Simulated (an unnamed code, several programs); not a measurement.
AgAuTe4 (started from an entry of an open crystallographic database), relaxed with PBE in the unnamed code (plane waves, PAW): the symmetry is P2/c (No. 13, monoclinic); conventional cell a = 9.064 Å, b = 4.585 Å, c = 10.277 Å, β = 124.0°, 29.51 Å³ an atom. Ag has 6 Te at 2.79–3.31 Å; Te has 1 Au at 2.70 Å and 1 Te at 2.85 Å and 2 Ag at 2.96–3.31 Å; Te has 1 Au at 2.74 Å and 1 Ag at 2.79 Å and 1 Te at 2.85 Å; Au has 4 Te at 2.70–2.74 Å. The cell was then scaled with its shape and fractional coordinates held, which makes it stiffer than a relaxed compression. No spin polarisation and no zero-point or thermal motion.

```csv
V (Å³/atom),E (meV/atom)
27.744,20.79
29.515,0.00
30.400,4.41
31.286,16.52
```

Question: Pass a cubic E = c₀ + c₁u + c₂u² + c₃u³, with u = V − 29.736 Å³, through these points.

Answer: c₀ = 0.29, c₁ = +2.598, c₂ = 5.687, c₃ = -0.3930 (meV and Å³).

Question: Where is the minimum, and what bulk modulus follows?

Answer: dE/du = 0 at u = -0.223, so V₀ = 29.51 Å³. B = V₀ d²E/dV² = 29.51 × (2c₂ + 6c₃u) = 29.51 × 11.901 = 351 meV/Å³, and 1 meV/Å³ is 0.16022 GPa: 56 GPa. A third-order Birch-Murnaghan fit to all five points gives 29.51 Å³ and 56 GPa.

Question: Predict the energy and the pressure at the withheld volume, 28.630 Å³.

Answer: With u = -1.106: E ≈ 4.90 meV and P = −dE/dV ≈ +1.83 GPa. The run gives 4.84 meV and, from its stress, +1.82 GPa.

Time and hardware: 5 of the runs behind this (PBE single point; inputs of 12 atoms) took 38 to 43 s of wall time each (median 41 s), on 2 threads of Arm Neoverse V2. Launch command: `dft run input.yaml --threads 2 --pin off --max-ram 3686MiB --backend cpu --events-out ev --progress --plain --runs-dir out`. The hosts were shared, and the unnamed code was a development build.
